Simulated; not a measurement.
# SiC (Moissanite 6H): lattice vibrations and screening

The task, for SiC (Moissanite 6H): find the equilibrium cell, tighten the relaxation for response calculations and compute the phonons at Γ and, if it has a gap, its response to an electric field.

The COD entry's cell or inner coordinates are ideal or old and differ from later refinements, so a difference from it is no clean test against experiment.

Program: an electronic-structure code. Level of theory: DFT PBE, scalar-relativistic, plane waves, PAW. These are calculated values, not measurements.

## 1. The starting structure

Symmetry: P6_3mc, No. 186, hexagonal system. The conventional cell has a = 3.095 Å, b = 3.095 Å, c = 15.170 Å, α = 90.00°, β = 90.00°, γ = 120.00°. Si (site symmetry 3m) is surrounded by 4 C at 1.90 Å. C (site symmetry 3m) has 4 Si at 1.90 Å as nearest neighbours.

As a file:

```
CELL_PARAMETERS angstrom
3.09500 0.00000 0.00000
-1.54750 2.68035 0.00000
0.00000 0.00000 15.17000
ATOMIC_POSITIONS crystal
Si 0.00000 0.00000 0.12500
Si 0.00000 0.00000 0.62500
Si 0.33333 0.66667 0.29170
Si 0.66667 0.33333 0.79170
Si 0.33333 0.66667 0.95830
Si 0.66667 0.33333 0.45830
C 0.00000 0.00000 0.00000
C 0.00000 0.00000 0.50000
C 0.33333 0.66667 0.16670
C 0.66667 0.33333 0.66670
C 0.33333 0.66667 0.83330
C 0.66667 0.33333 0.33330
```

The structure comes from the Crystallography Open Database.

(A quick probe on a coarse mesh, which set the mesh and smearing, is not shown.)

## 3. Relaxing cell and atoms

input.yaml reads:

```yaml
crystal:
  lattice:
    - [3.095, 0.0, 0.0]
    - [-1.5475, 2.6803486247, 0.0]
    - [0.0, 0.0, 15.17]
  atoms:
    - { symbol: Si, position: [0.0, 0.0, 0.125] }
    - { symbol: Si, position: [0.0, 0.0, 0.625] }
    - { symbol: Si, position: [0.3333333333, 0.6666666667, 0.2917] }
    - { symbol: Si, position: [0.6666666667, 0.3333333333, 0.7917] }
    - { symbol: Si, position: [0.3333333333, 0.6666666667, 0.9583] }
    - { symbol: Si, position: [0.6666666667, 0.3333333333, 0.4583] }
    - { symbol: C, position: [0.0, 0.0, 0.0] }
    - { symbol: C, position: [0.0, 0.0, 0.5] }
    - { symbol: C, position: [0.3333333333, 0.6666666667, 0.1667] }
    - { symbol: C, position: [0.6666666667, 0.3333333333, 0.6667] }
    - { symbol: C, position: [0.3333333333, 0.6666666667, 0.8333] }
    - { symbol: C, position: [0.6666666667, 0.3333333333, 0.3333] }
basis:
  ecutwfc: 420
kpoints:
  mp_grid: { grid: [6, 6, 1] }
hamiltonian:
  xc: pbe
scf:
  occupations: { method: gaussian, width: 0.02 }
output:
  forces: true
  stress: true
  eigenvalues: true
relax:
  adjacent_minimum: "off"
  f_tol: 0.005
  max_steps: 80
  cell: { stress_tol: 0.05 }
```

On the command line:

```bash
$ dft run input.yaml --threads 1 --pin off --max-ram 2560MiB --backend cpu --events-out ev --progress --plain --runs-dir out
```

Further runs follow: relaxing to 0.001 eV/Å; linear response at Γ.

What does the calculation give? Wanted: relaxed cell; volume; formation energy; optical modes at Γ; ε∞, principal values; ε0 with the ions free; mean Born charges; LO modes for q along z.

As calculated:

| quantity | value |
| --- | --- |
| relaxed cell | a = 3.095 Å, b = 3.095 Å, c = 15.184 Å, α = 90.00°, β = 90.00°, γ = 120.00° |
| space group (0.01 Å) | P6_3mc (No. 186) |
| volume | 10.50 Å³/atom |
| formation energy (elements from runs with the same settings, not shown) | -0.20 eV/atom |
| optical modes at Γ (without the LO field) | 140 to 921 cm⁻¹ |
| ε∞, principal values | 7.03, 7.03, 7.27 |
| ε0 with the ions free | 10.4, 10.4, 10.9 |
| mean Born charges | Si +2.65 to +2.74, C -2.71 to -2.70 e |
| LO modes for q along z | 937 cm⁻¹ |

What this shows: The volume hardly moved (+0.1 %). Measured lattice constant a of SiC: 3.0806 Å (300 K; a printed reference work, textbook). This calculation gives 3.095 Å (+0.5 %). Measured lattice constant c of SiC: 15.1173 Å (300 K; a printed reference work, textbook). This calculation gives 15.184 Å (+0.4 %). That is the cell relaxed with PBE, without thermal expansion or zero-point motion. No zone-centre mode is imaginary. That tests stability at Γ alone. Of the static screening, 32 % comes from the ions' motion, most of it from the mode at 766 cm⁻¹. Measured lines, each beside the nearest calculated frequency (matched by position alone): 970 measured, 943 calculated cm⁻¹; the first is 970 cm⁻¹ (292 K; “Optical properties of silicon carbide for astrophysical applications I. New laboratory infrared reflectance spectra and optical constants”, 2008, arxiv:0803.1210).

**Sources of the measured values.**

The hexagonal space group P6₃mc covers several stackings of SiC, so each value below belongs to the polytype named.

For 6H at 292 K, polarised infrared reflectance puts the E1(TO) mode at 797.5 cm⁻¹ and the LO mode for E ⊥ c at a wavelength of 10.26 µm [2]. The TO value is a one-oscillator fit to a gray crystal, with reflectance scaled to a 97% maximum; the colour is linked to impurities that should not affect the main band [2].

For E ∥ c, A1(TO) is fitted at 787.8 cm⁻¹; its position is hard to constrain but clearly below that for E ⊥ c [2]. The corresponding A1(LO) is 966.9 cm⁻¹ with one oscillator and 968.9 cm⁻¹ with four [2]. Compiled 6H dielectric constants along c are 10.03 (static) and 6.70 (high-frequency) [3]. Their ratio, about 1.5, matches the squared LO/TO frequency ratio; this is a consistency check rather than independent support, since static constants of SiC are commonly derived from phonon frequencies by this very relation.

The four-oscillator fit adds weak features at 836.0 (broad), 883.7 and 888.5 cm⁻¹; the source suggests that impurities are connected with the strength of the folded modes [2]. A synthetic moissanite gem shows a further weak mode at 970.0 cm⁻¹ for E ⊥ c, which the source finds consistent with zone folding [2].

Hard X-ray photoemission from n-type 4H wafers, through about 10 nm of annealed SiO₂ on the Si face, gives C 1s at 282.7 eV, alike for four annealing atmospheres [6]. For the N₂-annealed sample, Si 1s lies at 1840.5 ± 0.1 eV, and Si 2s at 151.8 and 151.9 ± 0.1 eV with 6 and 4 keV photons [6]. These energies depend on the Fermi level, so splittings compare better with theory than absolute positions.

Compiled 6H bond lengths are 1.886 Å (three bonds) and 1.894 Å (along the stacking axis) [7]. Compiled cyclotron-resonance masses for 6H are 0.66 ± 0.02 (perpendicular) and 1.85 ± 0.03 m₀ (parallel) for holes, and 0.48 ± 0.02 m₀ for electrons (perpendicular) [8].

The compiled 6H indirect gap, 3.02 eV, is labelled room temperature [4] but matches the known low-temperature excitonic gap. Zero-point motion and exciton binding both place such an edge below a static quasiparticle gap.

Raman lines of a natural 6H grain from siliceous breccia include A1(LO) at 963.0 ± 0.3 cm⁻¹, below both infrared results, and E2(TO) at 762.0 and 783.0 ± 0.3 cm⁻¹ [1]. The E2 lines are unusual, lying some 5 cm⁻¹ below their customary positions.

Several compiled values are doubtful. The 4H c axis of 10.053 Å [3] is roughly 0.3% short. The 6H expansion along a, 4.3 × 10⁻⁶ /K [5], is too high for room temperature, where about 3 × 10⁻⁶ /K is usual. The 4H exciton binding energy of 35 meV [9] compares with a usual 20 meV. The 6H "optical phonon energy" of 0.104 eV [10] falls between the zone-centre TO and LO energies and represents neither.

Sources

[1] "Insight into the structural, elastic and electronic properties of a new orthorhombic 6O-SiC polytype" (2020, doi:10.1038/s41598-020-64415-4)
[2] "Optical properties of silicon carbide for astrophysical applications I. New laboratory infrared reflectance spectra and optical constants" (2008, arXiv:0803.1210)
[3] a printed reference work, on basic parameters of silicon carbide polytypes
[4] a printed reference work, on semiconductor band gaps, excitons and lattice parameters
[5] a printed reference work, on material properties of III-nitride semiconductors and SiC
[6] "Effects of nitridation on SiC/SiO$_2$ structures studied by hard X-ray photoelectron spectroscopy" (2019, arXiv:1912.06592)
[7] a printed reference work, on structural, mechanical and thermal properties of silicon carbide polytypes
[8] a printed reference work, on effective masses and transport in group IV semiconductors
[9] a printed reference work, on zinc oxide ultraviolet photodetectors and wide-gap semiconductors
[10] a printed reference work, on MESFET devices and semiconductor material properties

From “Optical properties of silicon carbide for astrophysical applications I. New laboratory infrared reflectance spectra and optical constants”, 2008, arxiv:0803.1210, for a bulk crystal of SiC at 292 K: infrared line 970 cm⁻¹.

From a printed reference work, textbook, for a bulk crystal of SiC at 300 K: lattice constant a 3.0806 Å; lattice constant c 15.1173 Å.

Wall times: PBE single point (12 atoms), 5.2 s; PBE cell relaxation (2 runs, 12 atoms), 14 to 17 s each; PBE phonon run, 2.9 min. They ran on one thread of Arm Neoverse V1. Each time covers all that its run computed. The hosts were shared with other jobs. The program was a development build.
